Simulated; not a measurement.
The calculation used an electronic-structure code, DFT PBEsol, scalar-relativistic, plane waves, PAW.

Cutoff 420 eV; k points 12×10×8 on the computed 4-atom cell (Γ-centred); Gaussian smearing, width 0.10 eV; no spin polarisation.

Structure with the computed forces (eV/Å) in the last three columns:

```xyz
4
Lattice="3.3620 0.0000 0.0000 0.0000 4.8113 0.0000 0.0000 0.0000 6.2154" Properties=species:S:1:pos:R:3:forces:R:3 pbc="T T T" pressure_GPa=-4.00
Be    0.0000    0.0000    0.9904    0.0000    0.0000    0.1170
Mg    1.6810    0.0000    4.0960    0.0000    0.0000    0.3180
Mg    1.6810    2.4057    2.5201    0.0000    0.0000   -1.8100
Mg    0.0000    2.4057    4.8244    0.0000    0.0000    1.3740
```

Stress tensor (GPa, compression positive):

```
-5.23  0.00  0.00
 0.00 -1.37  0.00
 0.00  0.00 -5.41
```

Run time: the PBEsol single point behind this (4 atoms in its input) took 23 s of wall time on one thread (processor not recorded). The program was a development build.
